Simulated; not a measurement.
# TiSe2 (P-3m1): band structure with HF

Aim: the band structure of TiSe2 with HF.

The COD entry that gives the cell may itself be a prediction, so a difference from it is no test against experiment.

All numbers are computed with an electronic-structure code; they aren't measurements. Logs are shortened: lines on timing, memory, paths and dates and some standing lists are left out, and cuts for length are marked.

**1. Starting point**

It takes space group P-3m1 (No. 164, trigonal). Conventional cell: a = 3.536 Å, b = 3.536 Å, c = 6.004 Å, α = 90.00°, β = 90.00°, γ = 120.00°. Se (site symmetry 3m) has 3 Ti at 2.55 Å as nearest neighbours. Ti (site symmetry -3m) has 6 Se at 2.55 Å as nearest neighbours.

**2. Band structure, HF**

input.yaml

```yaml
crystal:
  lattice:
    - [3.536, 0.0, 0.0]
    - [-1.768, 3.0622658278, 0.0]
    - [0.0, 0.0, 6.004]
  atoms:
    - { symbol: Se, position: [0.6666666667, 0.3333333333, 0.7448] }
    - { symbol: Se, position: [0.3333333333, 0.6666666667, 0.2552] }
    - { symbol: Ti, position: [0.0, 0.0, 0.0] }
hamiltonian:
  xc: hf
  pseudopotentials: { kind: paw }
kpoints:
  mp_grid: { grid: [5, 5, 3] }
  band_path:
    path:
      - [[0.0, 0.0, 0.0], [0.5, 0.0, 0.0], [0.3333333333, 0.3333333333, 0.0], [0.0, 0.0, 0.0], [0.0, 0.0, 0.5], [0.5, 0.0, 0.5], [0.3333333333, 0.3333333333, 0.5], [0.0, 0.0, 0.5]]
      - [[0.5, 0.0, 0.5], [0.5, 0.0, 0.0]]
      - [[0.3333333333, 0.3333333333, 0.0], [0.3333333333, 0.3333333333, 0.5]]
    npoints: 4
scf:
  occupations: { method: fermi_dirac, width: 0.05 }
  n_extra_bands: 7
output:
  forces: true
  stress: true
  eigenvalues: true
  fatbands: false
```

Potentials or basis: built-in PAW.

Run with:

```
$ dft run input.yaml --threads 2 --pin off --max-ram 5632MiB --backend cpu --events-out ev --progress --plain --runs-dir out
```

The program printed:

```text
Warning: output.stress: scf.convergence.dr2_threshold = 1e-7 eV (the SCF's general default) is looser than the 3e-10 eV advised for a printed stress (1e-10 eV for each atom of the cell: 3). What an SCF threshold leaves in a stress goes as its square root, and in the free energy as the threshold itself, and one threshold admits the most on a small cell: of the crystals measured, under no hybrid functional and no lock of the moments, on runs that ended without the residual-converged pass, on stresses that held no estimate of that error, the worst erred by over 100 MPa in a component at 1e-7 eV an atom and by under 5 at 1e-10. Set scf.convergence.dr2_threshold to 3e-10 eV or tighter. The threshold is an SCF's pass mark: one that does not reach it within its budget of iterations ends unconverged, or closes short of it on a stop that the run arms, and scf.convergence.dr2_threshold's page says what that costs each kind of run
Warning: output.stress: scf.exx.energy_threshold = 1e-6 eV is looser than the 3e-8 eV advised for a stress under a hybrid functional (1e-8 eV for each atom of the cell: 3). Every SCF of the exchange loop can meet its threshold on dr2 while the loop round them stops early: no threshold on dr2 bounds what that leaves in the stress. Set scf.exx.energy_threshold to 3e-8 eV or tighter. The threshold is the loop's pass mark: a loop that does not reach it within its budget of cycles ends unconverged, and scf.exx.energy_threshold's page has the law
Warning: RAYON_NUM_THREADS=2 ignored (pool sized by the plan → 2); use --threads N
scf.n_extra_bands = 7 over 22 filled bands (N_el = 44.0): the run solves 29 bands
Engine: dft, aarch64-unknown-linux-gnu
Pseudopotentials: kind: paw
Pseudopotential: Se, paw, valence charge 16, recommended cutoff 420 eV (normal), Se.paw
Pseudopotential: Ti, paw, valence charge 12, recommended cutoff 420 eV (normal), Ti.paw
Functional definition: HF
  exchange = exact_x
  correlation = 0
Crystal: 3 atoms, lattice volume = 65.012 Å³
Basis set: ecut = 420 eV, 1287 PW (Γ)
Bands: 29, of which v1, the nominal top of the filled ones, is band 22 counted from 1 (21 counted from 0)
Symmetry: 12 space group operations
Space group: P-3m1 (ITA 164), of the structure as read, at distance tolerance 4.0e-5 Å
k-points: 12 of 75
Non-local potential: Se, projectors of the file, l = 0: 2, l = 1: 2, l = 2: 3, l = 3: 1
Non-local potential: Ti, projectors of the file, l = 0: 3, l = 1: 2, l = 2: 3, l = 3: 1
PAW form: soft (Blöchl's): semilocal exchange-correlation on the pseudo side does not see the compensation charge
PAW frozen core: Se, regenerated for the run's functional, and the local potential with it (the file was generated under x = pbe(κ = 0.804, μ = 0.2195149727645171), c = pbe(β = 0.06672455060314922))
PAW frozen core: Ti, regenerated for the run's functional, and the local potential with it (the file was generated under x = pbe(κ = 0.804, μ = 0.2195149727645171), c = pbe(β = 0.06672455060314922))
PAW one-centre angular grid: Se, 590 points (default); XC on 64 Gauss nodes
PAW one-centre angular grid: Ti, 590 points (default); XC on 64 Gauss nodes
Initial density: superposition of atomic densities (neutral atoms: chi_scale 0, normalization atom), corrected by the library's trained network
Initial wavefunctions: pseudopotential atomic-orbital guess
Functional: x = pbe(κ = 0.804, μ = 0.2195149727645171), c = none, warm-up for x = 0 pbe(κ = 0.804, μ = 0.2195149727645171) + 1 exact, c = none
SCF iter   1: F=—  HF=-13324.049812 eV  |F-HF|=—  |Δ(HF+E_count)|=         —  Δρ=1.02e-2  dr2=1.46e-1  ethr=1.77e-3  ⟨swp⟩=6.8  Hψ=1376  notcnv=0
preconditioner: auto → none  [insulator: Δε(μ)=0.121 eV  Ē_g=8.714 eV  σ=0.050 eV  W_gap=0.51  n_scr=22 (ndim 8)  ℏωp=18.4 eV  f_vac=0.032  D(μ)=1.47/eV (n_scr^D=2)]
SCF iter   2: F=—  HF=-13324.188680 eV  |F-HF|=—  |Δ(HF+E_count)|=   1.39e-1  Δρ=3.42e-2  dr2=1.71e0  ethr=3.32e-4  ⟨swp⟩=4.3  Hψ=975  notcnv=0  recentre
SCF iter   3: F=—  HF=-13324.031138 eV  |F-HF|=—  |Δ(HF+E_count)|=   1.58e-1  Δρ=5.64e-3  dr2=3.94e-2  ethr=3.32e-4  ⟨swp⟩=4.2  Hψ=956  notcnv=0
iter 4 solved again at ethr=1.22e-6 eV; its pass at ethr=8.97e-5 eV (dr2=5.38e-4 eV) is discarded
SCF iter   4: F=—  HF=-13324.024192 eV  |F-HF|=—  |Δ(HF+E_count)|=   6.95e-3  Δρ=9.40e-4  dr2=5.16e-4  ethr=1.22e-6  ⟨swp⟩=3.4  Hψ=1529  notcnv=0
SCF iter   5: F=—  HF=-13324.024319 eV  |F-HF|=—  |Δ(HF+E_count)|=   1.26e-4  Δρ=2.77e-4  dr2=7.04e-5  ethr=1.17e-6  ⟨swp⟩=3.0  Hψ=719  notcnv=0
SCF iter   6: F=—  HF=-13324.024345 eV  |F-HF|=—  |Δ(HF+E_count)|=   2.67e-5  Δρ=8.84e-5  dr2=3.13e-6  ethr=1.60e-7  ⟨swp⟩=3.0  Hψ=648  notcnv=0
SCF iter   7: F=—  HF=-13324.024352 eV  |F-HF|=—  |Δ(HF+E_count)|=   7.02e-6  Δρ=3.05e-5  dr2=1.17e-6  ethr=7.11e-9  ⟨swp⟩=4.0  Hψ=1003  notcnv=0
SCF iter   8: F=—  HF=-13324.024352 eV  |F-HF|=—  |Δ(HF+E_count)|=   8.14e-8  Δρ=5.08e-6  dr2=3.53e-8  ethr=2.67e-9  ⟨swp⟩=2.4  Hψ=627  notcnv=0
SCF iter   9: F=—  HF=-13324.024352 eV  |F-HF|=—  |Δ(HF+E_count)|=   1.01e-8  Δρ=1.75e-6  dr2=2.93e-9  ethr=8.01e-11  ⟨swp⟩=3.7  Hψ=833  notcnv=0
SCF iter  10: F=-13324.024352 eV  HF=-13324.024352 eV  |F-HF|=3.04e-10  |Δ(HF+E_count)|=  6.57e-10  Δρ=7.07e-7  dr2=3.76e-10  ethr=6.67e-12  ⟨swp⟩=3.4  Hψ=697  notcnv=0
SCF 1 converged in 10 iterations: F = -13324.024352 eV  dr2 = 3.76e-10
Initial density: handed on by an earlier stage of this run
Initial wavefunctions: those handed on with the density
Functional: x = 0 pbe(κ = 0.804, μ = 0.2195149727645171) + 1 exact, c = none
[... 60 lines left out ...]
SCF iter   8: F=-13337.032976 eV  HF=-13337.032976 eV  |F-HF|=3.64e-11  |Δ(HF+E_count)|=  1.24e-10  Δρ=2.11e-7  dr2=8.10e-11  ethr=1.54e-12  ⟨swp⟩=4.5  Hψ=867  notcnv=0  defer=4
SCF 6 converged in 8 iterations: F = -13337.032976 eV  dr2 = 8.10e-11
  Residual-converged pass: ⟨swp⟩=3.2  Hψ=821  notcnv=0  max |occ|·‖R‖ = 2.6e-7 eV (tolerance 2.7e-7 eV)  dr2=8.09e-11  dr2_onsite=3.21e-12  max |Δocc| = 0.0e0
hybrid outer 5: dexx = +5.314e-5 eV, tail = 1.66e-6 eV, Δε = 4.65e-3 eV (about 8.19e-4 eV left of the loop's levels), ΔF = 1.79e-2 eV/Å (tail 7.33e-3)
Frozen-core exchange: fock
SCF iter   1: F=—  HF=-13337.032976 eV  |F-HF|=—  |Δ(HF+E_count)|=         —  Δρ=4.14e-6  dr2=1.10e-8  ethr=1.75e-8  ⟨swp⟩=6.2  Hψ=771  notcnv=0
preconditioner: auto → none  [insulator: Δε(μ)=5.793 eV  Ē_g=14.513 eV  σ=0.050 eV  W_gap=1.00  n_scr=22 (ndim 8)  ℏωp=16.0 eV  f_vac=0.039  D(μ)=0.00/eV (n_scr^D=0)]
SCF iter   2: F=—  HF=-13337.032976 eV  |F-HF|=—  |Δ(HF+E_count)|=   4.37e-8  Δρ=2.76e-6  dr2=3.01e-9  ethr=1.39e-11  ⟨swp⟩=4.4  Hψ=1196  notcnv=0  defer=1
SCF iter   3: F=—  HF=-13337.032976 eV  |F-HF|=—  |Δ(HF+E_count)|=   6.19e-9  Δρ=1.52e-6  dr2=2.57e-9  ethr=3.52e-12  ⟨swp⟩=4.4  Hψ=913  notcnv=0  defer=4
SCF iter   4: F=—  HF=-13337.032976 eV  |F-HF|=—  |Δ(HF+E_count)|=  3.07e-10  Δρ=1.18e-6  dr2=2.28e-9  ethr=3.52e-12  ⟨swp⟩=3.6  Hψ=776  notcnv=0  defer=4
SCF iter   5: F=-13337.032976 eV  HF=-13337.032976 eV  |F-HF|=2.62e-10  |Δ(HF+E_count)|=  7.28e-11  Δρ=4.94e-7  dr2=3.11e-10  ethr=3.52e-12  ⟨swp⟩=3.8  Hψ=717  notcnv=0  defer=5
SCF 7 converged in 5 iterations: F = -13337.032976 eV  dr2 = 3.11e-10
  Residual-converged pass: ⟨swp⟩=3.2  Hψ=865  notcnv=0  max |occ|·‖R‖ = 2.7e-7 eV (tolerance 2.7e-7 eV)  dr2=3.09e-10  dr2_onsite=2.46e-11  max |Δocc| = 0.0e0
hybrid outer 6: dexx = +5.350e-8 eV, tail = 8.65e-9 eV, Δε = 1.37e-4 eV (about 3.87e-5 eV left of the loop's levels), ΔF = 2.90e-3 eV/Å (tail 1.85e-3)
Frozen-core exchange: fock
SCF iter   1: F=—  HF=-13337.032976 eV  |F-HF|=—  |Δ(HF+E_count)|=         —  Δρ=1.01e-6  dr2=1.28e-9  ethr=9.14e-11  ⟨swp⟩=8.2  Hψ=826  notcnv=0
SCF iter   2: F=—  HF=-13337.032976 eV  |F-HF|=—  |Δ(HF+E_count)|=  1.56e-10  Δρ=5.51e-7  dr2=2.51e-10  ethr=2.36e-12  ⟨swp⟩=4.4  Hψ=878  notcnv=0  defer=4
SCF iter   3: F=-13337.032976 eV  HF=-13337.032976 eV  |F-HF|=1.44e-10  |Δ(HF+E_count)|=  1.66e-10  Δρ=4.33e-7  dr2=1.93e-10  ethr=1.00e-12  ⟨swp⟩=3.2  Hψ=656  notcnv=0
SCF 8 converged in 3 iterations: F = -13337.032976 eV  dr2 = 1.93e-10
  Residual-converged pass: ⟨swp⟩=3.1  Hψ=861  notcnv=0  max |occ|·‖R‖ = 2.1e-7 eV (tolerance 2.7e-7 eV)  dr2=1.95e-10  dr2_onsite=7.60e-12  max |Δocc| = 0.0e0
hybrid outer 7: dexx = +8.143e-10 eV, tail = 7.23e-10 eV, Δε = 7.49e-5 eV (about 5.65e-5 eV left of the loop's levels), ΔF = 3.65e-4 eV/Å (tail 4.59e-4)
NSCF: frozen V_eff on 39 k-points
hybrid SCF converged: 7 outer / 43 inner (+10 warm-up), last move |dexx| = 8.14e-10 eV, tail = 7.23e-10 eV
Stability not checked: this state was not tested for a lower state beside it, because the functional holds exact exchange (a hybrid, or Hartree-Fock), whose exchange loop this test does not read (fock_operator; see scf.lower_state_search)
Free energy (F): -13337.032976 eV
Frozen-core exchange: fock
Harris-Foulkes:  -13337.032976 eV  (|F-HF|=1.44e-10)
Internal energy: -13337.032976 eV  (E = F + TS)
E sigma→0 (E₀):  -13337.032976 eV
Fermi energy:    11.432899 eV
--- Per-component energies (eV) ---
  E_band       = -1443.310556
  E_kinetic    = 503.761143
  E_local      = -5726.100401  (includes V_loc(G=0)·N_el)
  E_nonlocal   = -1212.457539
  E_hartree    = 2767.970098
  E_xc         = 0.000000
  E_vxc        = 0.000000  (∫ρ·V_xc dr)
  E_exx        = -780.703738  (= α·E_x^exact, valence–valence)
  E_paw        = -4278.597099  (= ΣΔE_a)
  E_vpaw       = 1016.954413  (= ΣTr[D̂ρ^β])
  E_aug_tail   = -0.001123  (compensation charges beyond the density's cutoff)
  E_ewald      = -4602.646816
  E_core_change = -8.257503  (= ΣΔE_core)
  E_smearing   = -0.000000  (= −TS)
  E_closure    = 0.000001  (closes the sum)
  Σ components = -13337.032976   (vs F -13337.032976, Δ=0.00e0)
--- Forces (eV/Å), atoms counted from 1 ---
  atom   1  Se     0.00000000     0.00000000     0.61386785
  atom   2  Se    -0.00000000    -0.00000000    -0.61386785
  atom   3  Ti     0.00000000     0.00000000     0.00000000
  max |Σ_I F_I| component: 2.31e-18 eV/Å
--- Stress (GPa, compression-positive) ---
       10.429421       0.000000      -0.000000
       -0.000000      10.429421       0.000000
       -0.000000       0.000000       4.408365
  P = ⅓ Tr σ = 8.4224 GPa (84.224 kbar)
--- Band table (eV; the first three rows and the last of 12) ---
  k-point 0: bands = ["-68.9799", "-54.0509", "-54.0509", "-54.0507", "-54.0507", "-54.0424", "-54.0424", "-54.0413", "-54.0413", "-54.0375", "-54.0366", "-38.5379", "-38.4870", "-38.4870", "-11.6986", "-9.4402", "0.0519", "4.0226", "4.0226", "8.1240", "8.5686", "8.5686", "15.1304", "15.1304", "15.7428", "17.6950", "17.6950", "20.1537", "21.0698"]
  k-point 1: bands = ["-68.9797", "-54.0511", "-54.0511", "-54.0504", "-54.0504", "-54.0424", "-54.0424", "-54.0413", "-54.0413", "-54.0374", "-54.0367", "-38.5378", "-38.4870", "-38.4870", "-11.3677", "-10.0038", "1.5472", "4.0751", "4.0751", "5.5926", "8.3616", "8.3616", "15.1603", "15.1603", "16.3637", "18.0386", "18.0386", "20.5139", "22.6933"]
  k-point 2: bands = ["-68.9759", "-54.0511", "-54.0508", "-54.0502", "-54.0501", "-54.0423", "-54.0419", "-54.0415", "-54.0410", "-54.0369", "-54.0363", "-38.5364", "-38.5303", "-38.4996", "-11.0789", "-9.2680", "0.8513", "3.0183", "4.0861", "4.9825", "7.1201", "7.4453", "15.0685", "16.4759", "16.5951", "17.3148", "17.3311", "21.9596", "23.0146"]
  k-point 11: bands = ["-68.9680", "-54.0512", "-54.0500", "-54.0497", "-54.0492", "-54.0419", "-54.0417", "-54.0412", "-54.0407", "-54.0358", "-54.0357", "-38.6128", "-38.5529", "-38.5140", "-9.1941", "-8.9750", "0.7699", "1.5576", "3.3103", "3.5375", "4.3275", "5.0131", "15.6179", "16.5673", "17.1834", "17.4852", "18.3057", "20.9943", "22.5727"]
```

Wall time 4.2 min (2 threads of Arm Neoverse V1, shared host); peak memory 1.1 GiB.

Results:

| Property | Result |
| --- | --- |
| Free energy | -13337.0330 eV |
| Pressure | 8.4 GPa |
| Largest force | 0.614 eV/Å |
| Band gap on the k mesh | 5.79 eV, indirect (least direct gap 6.56 eV) |
| Band gap along the path | 5.66 eV, indirect (least direct gap 6.56 eV) |

Forces on the atoms (eV/Å):
```
Se   0.000  0.000  0.614
Se   0.000  0.000 -0.614
Ti   0.000  0.000  0.000
```

Stress tensor (GPa, compression positive):
```
10.43  0.00  0.00
 0.00 10.43  0.00
 0.00  0.00  4.41
```

Levels at the corners of the path, in eV from the valence-band top:
```tsv
point	band 20	band 21	band 22	band 23	band 24	band 25
Γ	-0.44	0.00	0.00	6.56	6.56	7.17
M	-4.68	-4.50	-2.90	5.82	8.18	8.69
K	-4.60	-4.60	-4.48	7.86	7.86	7.99
Γ	-0.44	0.00	0.00	6.56	6.56	7.17
A	-4.25	-0.28	-0.28	6.60	6.60	7.92
L	-4.78	-2.60	-2.41	5.66	7.84	8.97
H	-5.37	-4.04	-4.04	8.14	8.22	8.22
A	-4.25	-0.28	-0.28	6.60	6.60	7.92
L	-4.78	-2.60	-2.41	5.66	7.84	8.97
M	-4.68	-4.50	-2.90	5.82	8.18	8.69
K	-4.60	-4.60	-4.48	7.86	7.86	7.99
H	-5.37	-4.04	-4.04	8.14	8.22	8.22
```

Caveat: the k mesh misses the band edges, so the gap on the mesh is wider than the one along the path; the PAW data sets come from PBE, with cores solved anew for the run's functional, which leaves a small shift of forces and pressure; the thresholds are loose for stress.
